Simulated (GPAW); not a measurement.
Crystal: B2Ru.

```
Ru B
1.0
     2.86500    0.00000    0.00000
     0.00000    4.64500    0.00000
     0.00000    0.00000    4.04500
Ru B
2 4
Cartesian
  1.4325 2.3225 0.6100
  0.0000 0.0000 3.4350
  1.4325 3.2097 2.5848
  1.4325 1.4353 2.5848
  0.0000 0.8872 1.4602
  0.0000 3.7578 1.4602
```

Program: GPAW 26.7.0. Alike in all runs: no spin polarisation; cell as given; cutoff (eV) 800; smearing fermi-dirac 0.05 eV.

Question: Order these runs on this cell by their pressure, lowest first.
A. level PBEsol; potentials or basis PAW data sets generated in the run's folder for this functional, pw; k mesh 9 × 6 × 7; mesh quality not flagged
B. level LDA; potentials or basis the program's PAW data sets (release 1.2.1) made for this functional, pw; k mesh 6 × 4 × 5; band path GXSYGZURTZ,YT,UX,SR; band points 100; mesh quality coarse
C. level r2SCAN; potentials or basis GPAW PAW data sets (gpaw-data 1.2.1), pw; k mesh 6 × 4 × 5; band path GXSYGZURTZ,YT,UX,SR; band points 100; mesh quality coarse
D. level LDA+U; potentials or basis the program's PAW data sets (release 1.2.1) made for this functional, pw; U Ru d U = 3 eV; k mesh 6 × 4 × 4; band path GXSYGZURTZ,YT,UX,SR; band points 80; mesh quality coarse

Answer: D (-14.1 GPa), B (-11.2 GPa), A (-4.7 GPa), C (-1.0 GPa).

Caveats: some runs use coarse meshes; the PAW data sets were made with another functional, which shifts forces and pressure a little (some runs); U without spin polarisation on a metal has little footing (some runs); the U is typed as a test and isn't derived for this compound (some runs).

Not every run made on this cell is shown here.

Wall-clock times with 6 atoms in the input: PBEsol single point, 96 s; LDA band structure, 2 min; LDA+U band structure, 3.1 min; r2SCAN band structure, 7 min. They ran on one thread of various Arm Neoverse and Intel Xeon processors. The times give a sense of scale, and aren't a controlled comparison. The hosts were shared with other jobs, which can slow a run.
